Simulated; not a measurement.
# LaNi4B (P6/mmm): how the settings move a single-point run

How sensitive is a single-point run of LaNi4B (P6/mmm) to its settings? A reference run comes first, then four runs with altered input.

Method: reference: DFT r2SCAN, scalar-relativistic, plane waves, PAW.

4 further runs of the same task are left out: 2 that didn't finish, 2 set aside as unsound or not needed.

## Step 1: The structure to begin with

Symmetry: P6/mmm, No. 191, hexagonal system. The conventional cell has a = 5.073 Å, b = 5.073 Å, c = 6.936 Å, α = 90.00°, β = 90.00°, γ = 120.00°. Around La (site symmetry 6/mmm) lie 12 Ni at 2.91 Å and 6 B at 2.93 Å. Around La (site symmetry 6/mmm) lie 18 Ni at 2.93 to 3.26 Å. Around Ni (site symmetry 2mm) lie 2 B at 2.04 Å. Ni (site symmetry -6m2) is surrounded by 6 Ni at 2.51 Å. B (site symmetry -6m2) has 6 Ni at 2.04 Å and 3 La at 2.93 Å as nearest neighbours.

Structure file:

```
CELL_PARAMETERS angstrom
5.07313 0.00000 0.00000
-2.53657 4.39346 0.00000
0.00000 0.00000 6.93582
ATOMIC_POSITIONS crystal
La 0.00000 0.00000 0.50000
La 0.00000 0.00000 0.00000
Ni 0.50000 0.00000 0.29461
Ni 0.50000 0.50000 0.29461
Ni 0.00000 0.50000 0.29461
Ni 0.00000 0.50000 0.70539
Ni 0.50000 0.50000 0.70539
Ni 0.50000 0.00000 0.70539
Ni 0.33333 0.66667 0.00000
Ni 0.66667 0.33333 0.00000
B 0.33333 0.66667 0.50000
B 0.66667 0.33333 0.50000
```

## Step 2: Reference

Contents of input.yaml:

```yaml
crystal:
  lattice:
    - [5.0731348976, 0.0, 0.0]
    - [-2.5365674488, 4.3934636982, 0.0]
    - [0.0, 0.0, 6.935816821]
  atoms:
    - { symbol: La, position: [0.0, 0.0, 0.5] }
    - { symbol: La, position: [0.0, 0.0, 0.0] }
    - { symbol: Ni, position: [0.5, 0.0, 0.2946136569], spin: 0.05 }
    - { symbol: Ni, position: [0.5, 0.5, 0.2946136569], spin: 0.05 }
    - { symbol: Ni, position: [0.0, 0.5, 0.2946136569], spin: 0.05 }
    - { symbol: Ni, position: [0.0, 0.5, 0.7053863431], spin: 0.05 }
    - { symbol: Ni, position: [0.5, 0.5, 0.7053863431], spin: 0.05 }
    - { symbol: Ni, position: [0.5, 0.0, 0.7053863431], spin: 0.05 }
    - { symbol: Ni, position: [0.3333333333, 0.6666666667, 0.0], spin: 0.05 }
    - { symbol: Ni, position: [0.6666666667, 0.3333333333, 0.0], spin: 0.05 }
    - { symbol: B, position: [0.3333333333, 0.6666666667, 0.5] }
    - { symbol: B, position: [0.6666666667, 0.3333333333, 0.5] }
basis:
  ecutwfc: 500
  ecutrho_ratio: 4
kpoints:
  mp_grid: { grid: [6, 6, 4] }
  band_path:
    path:
      - [[0.0, 0.0, 0.0], [0.5, 0.0, 0.0], [0.33333333, 0.33333333, 0.0], [0.0, 0.0, 0.0], [0.0, 0.0, 0.5], [0.5, 0.0, 0.5], [0.33333333, 0.33333333, 0.5], [0.0, 0.0, 0.5]]
      - [[0.5, 0.0, 0.5], [0.5, 0.0, 0.0]]
      - [[0.33333333, 0.33333333, 0.5], [0.33333333, 0.33333333, 0.0]]
    npoints: 10
hamiltonian:
  xc: r2scan
scf:
  occupations: { method: gaussian, width: 0.05 }
  n_extra_bands: 55
output:
  forces: true
  stress: true
  eigenvalues: true
  populations: true
  hubbard: { sites: [{ species: La, l: f }] }
  dos: { projected: true, de: 0.02, nscf_kmesh: { grid: [9, 9, 6] } }
  bader: false
  write_density: true
  write_potential: true
  elf: true
  volumetric_format: npy
magnetization:
  spin_polarized: true
checkpoint:
  read: start.run
  write: ck
  compress: false
  write_wavefunctions: false
  write_every: 100000
```

Run with:

```console
dft run input.yaml --threads 4 --pin off --max-ram 8192MiB --backend cpu --events-out ev --progress --plain --runs-dir out
```

## Step 3: Changing settings: occupations.method methfessel_paxton

Contents of input.yaml:

```yaml
crystal:
  lattice:
    - [5.073134897631, 0.0, 0.0]
    - [-2.536567448815, 4.393463698173, 0.0]
    - [0.0, 0.0, 6.935816821]
  atoms:
    - { symbol: La, position: [0.0, 0.0, 0.5] }
    - { symbol: La, position: [0.0, 0.0, 0.0] }
    - { symbol: Ni, position: [0.5, 0.0, 0.2946136569], spin: 0.8 }
    - { symbol: Ni, position: [0.5, 0.5, 0.2946136569], spin: 0.8 }
    - { symbol: Ni, position: [0.0, 0.5, 0.2946136569], spin: 0.8 }
    - { symbol: Ni, position: [0.0, 0.5, 0.7053863431], spin: 0.8 }
    - { symbol: Ni, position: [0.5, 0.5, 0.7053863431], spin: 0.8 }
    - { symbol: Ni, position: [0.5, 0.0, 0.7053863431], spin: 0.8 }
    - { symbol: Ni, position: [0.3333333333333, 0.6666666666667, 0.0], spin: 0.8 }
    - { symbol: Ni, position: [0.6666666666667, 0.3333333333333, 0.0], spin: 0.8 }
    - { symbol: B, position: [0.3333333333333, 0.6666666666667, 0.5] }
    - { symbol: B, position: [0.6666666666667, 0.3333333333333, 0.5] }
basis:
  ecutwfc: 500
  ecutrho_ratio: 4
kpoints:
  mp_grid: { grid: [6, 6, 4] }
hamiltonian:
  xc: r2scan
scf:
  occupations: { method: methfessel_paxton, width: 0.05 }
output:
  forces: true
  stress: true
magnetization:
  spin_polarized: true
```

## Step 4: Variant: xc pbesol

Contents of input.yaml:

```yaml
crystal:
  lattice:
    - [5.073134897631, 0.0, 0.0]
    - [-2.536567448815, 4.393463698173, 0.0]
    - [0.0, 0.0, 6.935816821]
  atoms:
    - { symbol: La, position: [0.0, 0.0, 0.5] }
    - { symbol: La, position: [0.0, 0.0, 0.0] }
    - { symbol: Ni, position: [0.5, 0.0, 0.2946136569], spin: 0.8 }
    - { symbol: Ni, position: [0.5, 0.5, 0.2946136569], spin: 0.8 }
    - { symbol: Ni, position: [0.0, 0.5, 0.2946136569], spin: 0.8 }
    - { symbol: Ni, position: [0.0, 0.5, 0.7053863431], spin: 0.8 }
    - { symbol: Ni, position: [0.5, 0.5, 0.7053863431], spin: 0.8 }
    - { symbol: Ni, position: [0.5, 0.0, 0.7053863431], spin: 0.8 }
    - { symbol: Ni, position: [0.3333333333333, 0.6666666666667, 0.0], spin: 0.8 }
    - { symbol: Ni, position: [0.6666666666667, 0.3333333333333, 0.0], spin: 0.8 }
    - { symbol: B, position: [0.3333333333333, 0.6666666666667, 0.5] }
    - { symbol: B, position: [0.6666666666667, 0.3333333333333, 0.5] }
basis:
  ecutwfc: 500
  ecutrho_ratio: 4
kpoints:
  mp_grid: { grid: [6, 6, 4] }
hamiltonian:
  xc: pbesol
scf:
  occupations: { method: gaussian, width: 0.05 }
output:
  forces: true
  stress: true
magnetization:
  spin_polarized: true
```

## Step 5: Changed: xc_grid 4, scf.algorithm density_mixing

Contents of input.yaml:

```yaml
crystal:
  lattice:
    - [5.073134897631, 0.0, 0.0]
    - [-2.536567448815, 4.393463698173, 0.0]
    - [0.0, 0.0, 6.935816821]
  atoms:
    - { symbol: La, position: [0.0, 0.0, 0.5] }
    - { symbol: La, position: [0.0, 0.0, 0.0] }
    - { symbol: Ni, position: [0.5, 0.0, 0.2946136569], spin: 0.8 }
    - { symbol: Ni, position: [0.5, 0.5, 0.2946136569], spin: 0.8 }
    - { symbol: Ni, position: [0.0, 0.5, 0.2946136569], spin: 0.8 }
    - { symbol: Ni, position: [0.0, 0.5, 0.7053863431], spin: 0.8 }
    - { symbol: Ni, position: [0.5, 0.5, 0.7053863431], spin: 0.8 }
    - { symbol: Ni, position: [0.5, 0.0, 0.7053863431], spin: 0.8 }
    - { symbol: Ni, position: [0.3333333333333, 0.6666666666667, 0.0], spin: 0.8 }
    - { symbol: Ni, position: [0.6666666666667, 0.3333333333333, 0.0], spin: 0.8 }
    - { symbol: B, position: [0.3333333333333, 0.6666666666667, 0.5] }
    - { symbol: B, position: [0.6666666666667, 0.3333333333333, 0.5] }
basis:
  ecutwfc: 500
  ecutrho_ratio: 4
  xc_grid: 4
kpoints:
  mp_grid: { grid: [6, 6, 4] }
hamiltonian:
  xc: r2scan
scf:
  occupations: { method: gaussian, width: 0.05 }
  algorithm: density_mixing
output:
  forces: true
  stress: true
magnetization:
  spin_polarized: true
```

## Step 6: Changing settings: mp_grid.grid [3, 3, 2]

Contents of input.yaml:

```yaml
crystal:
  lattice:
    - [5.073134897631, 0.0, 0.0]
    - [-2.536567448815, 4.393463698173, 0.0]
    - [0.0, 0.0, 6.935816821]
  atoms:
    - { symbol: La, position: [0.0, 0.0, 0.5] }
    - { symbol: La, position: [0.0, 0.0, 0.0] }
    - { symbol: Ni, position: [0.5, 0.0, 0.2946136569], spin: 0.8 }
    - { symbol: Ni, position: [0.5, 0.5, 0.2946136569], spin: 0.8 }
    - { symbol: Ni, position: [0.0, 0.5, 0.2946136569], spin: 0.8 }
    - { symbol: Ni, position: [0.0, 0.5, 0.7053863431], spin: 0.8 }
    - { symbol: Ni, position: [0.5, 0.5, 0.7053863431], spin: 0.8 }
    - { symbol: Ni, position: [0.5, 0.0, 0.7053863431], spin: 0.8 }
    - { symbol: Ni, position: [0.3333333333333, 0.6666666666667, 0.0], spin: 0.8 }
    - { symbol: Ni, position: [0.6666666666667, 0.3333333333333, 0.0], spin: 0.8 }
    - { symbol: B, position: [0.3333333333333, 0.6666666666667, 0.5] }
    - { symbol: B, position: [0.6666666666667, 0.3333333333333, 0.5] }
basis:
  ecutwfc: 500
  ecutrho_ratio: 4
kpoints:
  mp_grid: { grid: [3, 3, 2] }
hamiltonian:
  xc: r2scan
scf:
  occupations: { method: gaussian, width: 0.05 }
output:
  forces: true
  stress: true
magnetization:
  spin_polarized: true
```

Q: Predict the outcome of this session. Wanted: for each run, ending; energy change; pressure; gap; force.

The runs gave:

```
                                       run     ending       energy change  pressure (GPa)  gap (eV)  force (eV/Å)  cycles   time
                                 reference  converged                   0            -0.1      0.00          0.00       -   37 s
   1: occupations.method methfessel_paxton  converged  0.0 meV/atom (σ→0)            -0.1      0.00          0.00      28   21 s
                              2: xc pbesol  converged      not comparable            -3.2      0.00          0.02      15  8.5 s
3: xc_grid 4, scf.algorithm density_mixing  converged        0.0 meV/atom            -0.1      0.00          0.00      26   18 s
                 4: mp_grid.grid [3, 3, 2]  converged       -0.3 meV/atom             0.0      0.00          0.02      25  7.9 s
```

Times don't compare one to one where runs were asked for different outputs or read a saved state (see the inputs); cycles may leave out searches for a lower state.

Residual by cycle in the longest SCF loop of each run; runs are numbered as in the table. The quantity is the density residual dr2, in eV.

```
cycle  reference    run 1    run 2    run 3    run 4
    1     2.9e-9     39.6     69.1     39.6     38.8
    3          -     1.86     1.55     1.86     1.97
    6          -     0.35    0.187     0.35    0.235
    8          -    0.177  0.00677    0.177    0.643
   11          -   0.0049   1.1e-5   0.0049   0.0166
   13          -   4.3e-4   6.6e-7   4.3e-4  0.00266
   16          -   5.3e-5        -   1.2e-6   1.4e-5
   18          -   1.7e-5        -   2.0e-7   1.3e-5
   21          -   7.9e-7        -   3.8e-9   5.4e-7
   23          -   8.9e-7        -   2.1e-9   4.4e-9
   26          -   1.4e-9        -  1.3e-10        -
   28          -  2.5e-10        -        -        -
```

What this shows: Of the variants the dearest is «occupations.method methfessel_paxton» (21 s), the cheapest «mp_grid.grid [3, 3, 2]» (7.9 s), on a shared host.

Run times: 6 timed runs behind this (inputs of 12 atoms; 1 unconverged or failed) lasted 7.9 to 65 s of wall time each (median 20 s), on 4 threads of AMD EPYC 9B45 (Zen 5). The machines were shared with other jobs. The program was a development build.
